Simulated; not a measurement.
HgO, 4 atoms in the cell. The typed cell holds 4 atoms: a = 3.526 Å, b = 3.672 Å, c = 5.951 Å, α = 80.26°, β = 72.77°, γ = 61.31°. 

```yaml
Program: an electronic-structure code
Task: band structure
Functional: PBE
Potentials_or_basis: JTH PAW
Cutoff: "1380 eV (not typed: the program's choice for these potentials)"
k_mesh: 9 × 8 × 5
Occupations: fermi-dirac, width 0.05 eV
Spin: no spin polarisation
Path: "[[\"G\", \"Y\", \"F\", \"L\", \"I\"], [\"I1\", \"Z\", \"F1\"], [\"Y\", \"X1\"], [\"X\", \"G\", \"N\"], [\"M\", \"G\"]]"
Points_for_each_segment_of_the_path: 14
```

Potentials or basis: JTH PAW.

Command:

```console
$ dft run input.yaml --threads 2 --pin off --max-ram 5632MiB --backend cpu --events-out ev --progress --plain --runs-dir out
```

Hardware: 2 threads of Arm Neoverse V1, on a shared host.

Q: Estimate the wall time of this run.

A: It took 2.5 min on 2 threads of Arm Neoverse V1, on a shared host, peak memory 1.7 GiB. Counts: scf iterations 9, plane waves 7495, k points 181, bands 28.
